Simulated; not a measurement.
The system is TiPd.

```
CELL_PARAMETERS angstrom
3.18000 0.00000 0.00000
0.00000 3.18000 0.00000
0.00000 0.00000 3.18000
ATOMIC_POSITIONS crystal
Pd 0.00000 0.00000 0.00000
Ti 0.50000 0.50000 0.50000
```

Below is the output of the program for this cell. Logs are shortened: lines on timing, memory, paths and dates and some standing lists are left out, and cuts for length are marked.

```text
Warning: RAYON_NUM_THREADS=1 ignored (pool sized by the plan → 1); use --threads N
The last accepted step is kept in <dir> (removed where the run ends without a failure and the disk answers)
LAPW: plane waves up to 8.409 Å⁻¹, error target 1.0e-3 eV per atom; small_component_spin mean_spin; Ti in spheres of 1.302 Å, 12 of its electrons in bands, Dirac shells []; Pd in spheres of 1.369 Å, 28 of its electrons in bands, Dirac shells [] (how accurate: hamiltonian.pseudopotentials.lapw.basis_error, Limitations)
Engine: dft, aarch64-unknown-linux-gnu
Pseudopotentials: kind: all_electron
Pseudopotential: Pd, LAPW, valence charge 28, lapw/all_electron/scalar/gaussian/Pd, Koelling and Harmon's equation, gaussian nucleus
Pseudopotential: Ti, LAPW, valence charge 12, lapw/all_electron/scalar/gaussian/Ti, Koelling and Harmon's equation, gaussian nucleus
Functional definition: PBE
  parameter kappa = 0.804
  parameter beta = 0.06672455060314922
  exchange = pbe_x(kappa = kappa, mu = beta*pi^2/3)
  correlation = pbe_c(beta = beta)
Crystal: 2 atoms, lattice volume = 32.157 Å³
Basis set: ecut = 269.4380993877894 eV, 341 PW (Γ), exchange–correlation at level 2
Bands: 24, of which v1, the nominal top of the filled ones, is band 20 counted from 1 (19 counted from 0)
Symmetry: 48 space group operations
Space group: Pm-3m (ITA 221), of the structure as read, at distance tolerance 3.2e-5 Å
k-points: 35 of 512
Non-local potential: Pd, projectors of the file, none
Non-local potential: Ti, projectors of the file, none
Initial density: superposition of atomic densities (chi_scale 0.1, normalization cell, long waves kept (reshape's long-wave potential 0.00 eV rms))
Initial wavefunctions: plane waves of lowest kinetic energy (no species holds an atomic orbital)
Functional: x = pbe(κ = 0.804, μ = 0.2195149727645171), c = pbe(β = 0.06672455060314922)
iter 1 solved again at ethr=5.17e-2 eV; its pass at ethr=1.00e-1 eV (dr2=2.07e1 eV) is discarded
SCF iter   1: F=—  HF=-160545.689685 eV  |F-HF|=—  |Δ(HF+E_count)|=         —  Δρ=1.87e-1  dr2=2.07e1  ethr=5.17e-2  ⟨swp⟩=2.0  Hψ=5458  notcnv=0
preconditioner: auto → Kerker (q_TF=auto, 2.829 Å⁻¹)  [metal: Δε(μ)=0.035 eV  Ē_g=3.758 eV  σ=0.050 eV  W_gap=0.17  n_scr=18 (ndim 8)  ℏωp=24.5 eV  f_vac=0.000  D(μ)=5.95/eV (n_scr^D=92)]
SCF iter   2: F=—  HF=-160561.778586 eV  |F-HF|=—  |Δ(HF+E_count)|=    1.61e1  Δρ=1.55e-1  dr2=1.41e1  ethr=5.17e-2  ⟨swp⟩=3.0  Hψ=2546  notcnv=0
[... 44 lines left out ...]
iter 2 solved again at ethr=2.39e-12 eV; its pass at ethr=2.40e-11 eV (dr2=9.56e-10 eV) is discarded
SCF iter   2: F=-160540.948204 eV  HF=-160540.948204 eV  |F-HF|=4.07e-10  |Δ(HF+E_count)|=   3.87e-7  Δρ=1.35e-6  dr2=9.52e-10  ethr=3.55e-12 (applied; sched 2.39e-12)  ⟨swp⟩=2.0  Hψ=4487  notcnv=0
SCF 4 converged in 2 iterations: F = -160540.948204 eV  dr2 = 9.52e-10
relax step   4: F+E_penalty+E_count = -160540.94820367 eV  Δ(F+E_penalty+E_count) = -3.343e-7 eV  max|allowed force component| = 1.381e-30 eV/Å  Δτ_max = 0.0000 Å  P = -0.003 GPa  Ω = 32.054 Å³  stress off target by 2.91e-3 GPa  SCF on the basis re-selected at this cell (its energy is not comparable with the rows above)  (2 SCF iters)
basis re-selected at this cell: Δ(F+E_penalty+E_count) = -3.343e-7 eV, ΔP = -0.001 GPa vs the last step (what re-selecting the basis moved, after the strain that the cell walked since its last selection, with what the two solves' SCF thresholds leave and, on support functions, any second-order correction that the steps lacked; it is no measure of the basis error at this ecutwfc). This SCF's stress stands 2.91e-3 GPa from its target on what of the cell is left free (relax.cell.stress_tol is 5.00e-2 GPa) and its largest allowed force component is 1.38e-30 eV/Å (relax.f_tol is 5.00e-3 eV/Å): within both
SCF converged after 2 iterations
Free energy (F): -160540.948204 eV
Harris-Foulkes:  -160540.948204 eV  (|F-HF|=4.07e-10)
Internal energy: -160540.918880 eV  (E = F + TS)
E sigma→0 (E₀):  -160540.933542 eV
Entropy (-TS):   -0.029324 eV (-14.662 meV/atom)
Fermi energy:    17.984582 eV
--- Per-component energies (eV) ---
  E_band       = -3372.006508
  E_kinetic    = 166755.280217
  E_xc         = -5070.276322
  E_electrostatic = -322225.922775  (all electrons and nuclei)
  E_smearing   = -0.029324  (= −TS)
  E_closure    = 0.000000  (closes the sum)
  E_atoms      = -160529.583135  (free atoms, spherical and without spin; not in F)
  Σ components = -160540.948204   (vs F -160540.948204, Δ=0.00e0)
  Basis errors (estimates in eV, not in F): energy 2.2e-4 per atom: plane waves 1.9e-4 (1.0e-4 summed), levels above the bands 7.6e-17, relativity 3.6e-8, radial functions 3.5e-5, core shells 5.4e-7; eigenvalues (radial functions only) 9.3e-7; not estimated: angular momenta, meshes, grids; target (lapw.basis_error) 1.0e-3; muffin-tin radii Ti 1.301 Å, Pd 1.368 Å
--- Forces (eV/Å), atoms counted from 1 ---
  atom   1  Pd     0.00000000    -0.00000000    -0.00000000
  atom   2  Ti    -0.00000000     0.00000000     0.00000000
  max |Σ_I F_I| component: 1.38e-30 eV/Å
--- Stress (GPa, compression-positive) ---
       -0.002907      -0.000000       0.000000
       -0.000000      -0.002907      -0.000000
        0.000000      -0.000000      -0.002907
  P = ⅓ Tr σ = -0.0029 GPa (-0.029 kbar)
--- Relaxed structure (3 steps of the walk, 2 accepted, 1 SCFs on fresh bases) ---
  F+E_penalty+E_count = -160540.94820367 eV   max|allowed force component| = 1.381e-30 eV/Å   (the final SCF, on the basis selected at the relaxed cell)
  cell:  # Å, volume = 32.0542 Å³
    - [3.176593540440822, 4.81482486096809e-35, 6.419766481290786e-35]
    - [-4.81482486096809e-35, 3.176593540440822, 0.0]
    - [3.209883240645393e-35, 0.0, 3.176593540440822]
  atoms:
    - { symbol: Pd, position: [-1.613744730621703e-48, -7.172198802763124e-50, 7.172198802763124e-50] }
    - { symbol: Ti, position: [0.5, 0.5, 0.5] }
```

Write the input and the command behind it.

Relaxation of cell and atoms with PBE, no spin polarisation. The files as run (others can give the same):

input.yaml
```yaml
crystal:
  lattice:
    - [3.18, 0.0, 0.0]
    - [0.0, 3.18, 0.0]
    - [0.0, 0.0, 3.18]
  atoms:
    - { symbol: Pd, position: [0.0, 0.0, 0.0] }
    - { symbol: Ti, position: [0.5, 0.5, 0.5] }
kpoints:
  mp_grid: { grid: [8, 8, 8] }
scf:
  occupations: { method: fermi_dirac, width: 0.05 }
hamiltonian:
  xc: pbe
  pseudopotentials: { kind: all_electron, lapw: { basis_error: 0.001 } }
output:
  forces: true
  stress: true
relax:
  f_tol: 0.005
  max_steps: 60
  cell: {}
```

Potentials or basis: all-electron LAPW, scalar-relativistic.
Run with:
```console
$ dft run input.yaml --threads 1 --pin off --max-ram 3072MiB --backend cpu --events-out ev --progress --plain --runs-dir out
```

Time and hardware: the PBE cell relaxation behind this (2 atoms in its input) took 25 s of wall time on one thread of Arm Neoverse V2, with a peak memory of 0.31 GiB. The host was shared, and the program was a development build.
